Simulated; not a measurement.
# SiO2 (R32) by several functionals

All numbers come from an electronic-structure code. No spin polarisation and no zero-point or thermal motion.

Structure: SiO2 (R32) from a database of computed structures, at its r2SCAN minimum. It is trigonal, R32 (No. 155); conventional cell a = 7.956 Å, c = 7.849 Å, 15.94 Å³ an atom. Around Si lie 4 O at 1.61–1.62 Å; around O lie 2 Si at 1.62 Å; around O lie 2 Si at 1.61 Å.

Relaxed lattice by functional, symmetry kept:
```
functional  k mesh  a (Å)  c (Å)  volume (Å³/atom)
       PBE   4×4×4  8.040  7.896             16.37
    r2SCAN   4×4×4  7.956  7.849             15.94
    PBEsol   4×4×4  7.996  7.862             16.12
```

On this one geometry the levels give:
```
 level  k mesh  gap (eV)      kind            edges  least direct gap (eV)        rough cost
   PBE   6×6×6      5.70  indirect  P₂–Γ (0.50) → Γ                   5.73   19 core-seconds
r2SCAN   6×6×6      6.35  indirect  P₂–Γ (0.48) → Γ                   6.37   19 core-seconds
 HSE06   4×4×4      7.46  indirect  P₂–Γ (0.48) → Γ                   7.47    4 core-minutes
  PBE0   4×4×4      8.22  indirect  P₂–Γ (0.48) → Γ                   8.24  2.8 core-minutes
```
PBE: smearing of 0.02 eV; the others have fixed occupations.
Wave cutoffs: 420 eV, 500 eV (r2SCAN).
Points off the special ones are mesh points or PBE's searched band edges, reused at the other levels.
Costs come from shared machines and give only the order; PBE's includes the band path. The runs had 4 threads of Intel(R) Xeon(R) 6975P-C (Granite Rapids) (shared host).

With HSE06 the valence top lies at P₂–Γ (0.48 of the way from P₂) and the conduction bottom at Γ, 7.46 eV higher; the smallest vertical gap, at Γ, is 7.47 eV. Least and direct gap differ so little that the kind isn't settled.

r2SCAN covers 37 % of the step from PBE to HSE06, while HSE06 needs about 12 times r2SCAN's cost (on a coarser mesh). Direct and least gap lie within 0.04 eV at some levels, so the kind of gap isn't settled.

r2SCAN (ground state on 4×4×4): ε∞: 2.03 along x and y, 2.08 along z. Born charges, averaged over directions: Si +3.20, O -1.66 to -1.54 e.

On the PBEsol cell (a = 7.996 Å, c = 7.862 Å), with PBEsol: All optical modes at Γ are real, from 45 to 1133 cm⁻¹ without the longitudinal term; this says nothing of other wave vectors. With the long-range field the highest mode reaches 1215 cm⁻¹. ε∞: 2.11 along x and y, 2.17 along z. With the ions relaxed, ε⁰ is 3.5 along x and y, 3.8 along z. Born charges, averaged over directions: Si +3.18, O -1.66 to -1.52 e.

The meshes of the hybrids are coarse, so their gaps aren't converged to the digits shown.
